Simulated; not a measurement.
Input and command of a calculation (plane waves; scalar-relativistic PAW potentials unless the input names others):

```yaml
crystal:
  lattice:
    - [2.8111734379, 0.0, 0.0]
    - [-1.4055867189, 2.4832257217, 0.0]
    - [0.0, 0.0, 29.7663340316]
  atoms:
    - { symbol: O, position: [0.9977529479, 0.995505896, 0.4686388876] }
    - { symbol: Ni, position: [0.3299656542, 0.6599313085, 0.5] }
    - { symbol: O, position: [0.6621783605, 0.324356721, 0.5313611124] }
  periodic: [true, true, false]
basis:
  ecutwfc: 420
  ecutrho_ratio: 2
kpoints:
  mp_grid: { grid: [12, 12, 1] }
hamiltonian:
  xc: pbe
  dispersion: d3bj
scf:
  occupations: { method: gaussian, width: 0.02 }
  max_iter: 60
output:
  forces: true
  eigenvalues: true
  stress: true
```

```bash
dft run input.yaml --threads 2 --pin off --max-ram 5120MiB --backend cpu --events-out ev --progress --plain --runs-dir out
```

Abridged log:
```
Pseudopotentials: kind: paw
Pseudopotential: O, paw, valence charge 6, recommended cutoff 420 eV (normal)
Pseudopotential: Ni, paw, valence charge 18, recommended cutoff 420 eV (normal)
Functional definition: PBE
Crystal: 3 atoms, lattice volume = 207.792 Å³
Basis set: ecut = 420 eV, 4107 PW (Γ), exchange–correlation on 32×32×360 points (8 copies of the dense FFT grid, shifted against one another)
Bands: 19, of which v1, the nominal top of the filled ones, is band 15 counted from 1 (14 counted from 0)
Symmetry: 4 space group operations
Space group: C2/m (ITA 12), of the structure as read, at distance tolerance 5.9e-5 Å
k-points: 43 of 144
Initial density: superposition of atomic densities (neutral atoms: chi_scale 0, normalization atom), corrected by the library's trained network
Initial wavefunctions: pseudopotential atomic-orbital guess
Functional: x = pbe(κ = 0.804, μ = 0.21951497), c = pbe(β = 0.06672455)
SCF iter   1: F=—  HF=-6972.098186 eV  |F-HF|=—  |Δ(HF+E_count)|=         —  Δρ=4.49e-3  dr2=2.16e-2  ethr=1.77e-3  ⟨swp⟩=9.4  Hψ=5392  notcnv=0
SCF iter   2: F=—  HF=-6972.103137 eV  |F-HF|=—  |Δ(HF+E_count)|=   4.95e-3  Δρ=8.00e-3  dr2=9.65e-2  ethr=7.19e-5  ⟨swp⟩=5.3  Hψ=2599  notcnv=0
SCF iter   3: F=—  HF=-6972.094998 eV  |F-HF|=—  |Δ(HF+E_count)|=   8.14e-3  Δρ=3.51e-3  dr2=1.83e-2  ethr=7.19e-5  ⟨swp⟩=3.1  Hψ=1598  notcnv=0
SCF iter   4: F=—  HF=-6972.093355 eV  |F-HF|=—  |Δ(HF+E_count)|=   1.64e-3  Δρ=8.99e-4  dr2=1.07e-3  ethr=6.11e-5  ⟨swp⟩=2.4  Hψ=1163  notcnv=0
SCF iter   5: F=—  HF=-6972.093604 eV  |F-HF|=—  |Δ(HF+E_count)|=   2.48e-4  Δρ=1.00e-4  dr2=1.40e-5  ethr=3.57e-6  ⟨swp⟩=2.5  Hψ=1417  notcnv=0
SCF iter   6: F=—  HF=-6972.093619 eV  |F-HF|=—  |Δ(HF+E_count)|=   1.50e-5  Δρ=7.96e-5  dr2=9.65e-6  ethr=4.67e-8  ⟨swp⟩=3.1  Hψ=2017  notcnv=0
SCF iter   7: F=—  HF=-6972.093634 eV  |F-HF|=—  |Δ(HF+E_count)|=   1.55e-5  Δρ=3.47e-5  dr2=2.01e-6  ethr=3.22e-8  ⟨swp⟩=2.1  Hψ=1204  notcnv=0
SCF iter   8: F=—  HF=-6972.093636 eV  |F-HF|=—  |Δ(HF+E_count)|=   1.50e-6  Δρ=2.29e-5  dr2=7.66e-7  ethr=6.71e-9  ⟨swp⟩=1.7  Hψ=966  notcnv=0
SCF iter   9: F=—  HF=-6972.093636 eV  |F-HF|=—  |Δ(HF+E_count)|=   2.82e-7  Δρ=1.11e-5  dr2=1.83e-7  ethr=2.55e-9  ⟨swp⟩=1.8  Hψ=1088  notcnv=0
SCF iter  10: F=-6972.093636 eV  HF=-6972.093636 eV  |F-HF|=4.68e-9  |Δ(HF+E_count)|=   1.83e-9  Δρ=1.84e-6  dr2=5.31e-9  ethr=3.33e-10  ⟨swp⟩=8.6  Hψ=4232  notcnv=0
SCF 1 converged in 10 iterations: F = -6972.093636 eV  dr2 = 5.31e-9
SCF converged after 10 iterations
Free energy (F): -6972.093636 eV
Harris-Foulkes:  -6972.093636 eV  (|F-HF|=4.68e-9)
Internal energy: -6972.093636 eV  (E = F + TS)
E sigma→0 (E₀):  -6972.093636 eV
Fermi energy:    -7.450489 eV
  E_disp       = -0.307070  (pairwise vdW)
--- Forces (eV/Å), atoms counted from 1 ---
  atom   1  O      0.00000000    -0.00104549    -0.02193814
  atom   2  Ni     0.00000000     0.00000000     0.00000000
  atom   3  O      0.00000000     0.00104549     0.02193814
--- 2D stress c σ (N/m, compression-positive) ---
       -0.053829       0.000000       0.000000
        0.000000      -2.235249       0.000000
        0.000000       0.000000       0.000000
  P = ½ c Tr σ = -1.1445 N/m
```

Q: What is wrong with this input?

A: The fault is a density cutoff too low for products of the waves, which reach up to 4 times the waves' cutoff (basis.ecutrho_ratio: not typed → 2, the first being the value of the sound run). Setting it back cures it. The log, from which this was withheld above, says: «Warning: basis.ecutrho_ratio = 2 (ecutrho = 840 eV) is below the records' recommended 1680 eV» «settings of this run that can trade accuracy for cost: basis.ecutrho_ratio < 4. Do not mix this run's numbers with those of runs without the same settings; the input reference describes each key» The run converged all the same, with an energy at zero smearing 11.00 meV/atom below the reference's, largest force 0.022 eV/Å, gap on the mesh 1.24 eV, so convergence alone doesn't show that an input is right. A reference run on usual settings, whose relaxation ended at this geometry, converged, and the end of its own relaxation has largest force 0.003 eV/Å, gap on the mesh 1.24 eV.

Time: 6.8 s on 2 threads of Arm Neoverse V2 (shared host), peak memory 0.49 GiB.